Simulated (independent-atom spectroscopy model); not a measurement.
Microprobe k-ratios of AgHgSBr

Material: AgHgSBr, density 6.589 g/cm³ (from a cell in the Crystallography Open Database). Simulated microprobe data: single-scattering Monte Carlo (8000 tracks, Dirac elastic cross sections, Joy-Luo stopping), k-ratios against notional pure-element standards, absorption on the way out, no fluorescence or Coster-Kronig feeding. H to Be give no line.

Input settings:

```yaml
task: "epma"
elements: ["Ag", "Hg", "S", "Br"]
counts: [1, 1, 1, 1]
density: 6.589   # g/cm^3
beam_energy: 20.0   # keV
take_off_angle: 40   # deg
```

Beam 20 keV at normal incidence, take-off angle 40°.

| line | mass share (%) | k-ratio | k / mass fraction | escaping fraction | mean depth (nm) |
| --- | --- | --- | --- | --- | --- |
| Ag Lα | 25.7 | 0.187 | 0.73 | 0.58 | 410 |
| Hg Mα | 47.7 | 0.393 | 0.82 | 0.61 | 430 |
| S Kα | 7.6 | 0.0655 | 0.86 | 0.62 | 420 |
| Br Lα | 19.0 | 0.142 | 0.75 | 0.47 | 440 |

Run: 0.59 s of CPU time on 1 thread of Intel(R) Xeon(R) Processor @ 2.60GHz (shared host), peak memory 0.87 GiB. The time includes the standards where they had not yet been cached.
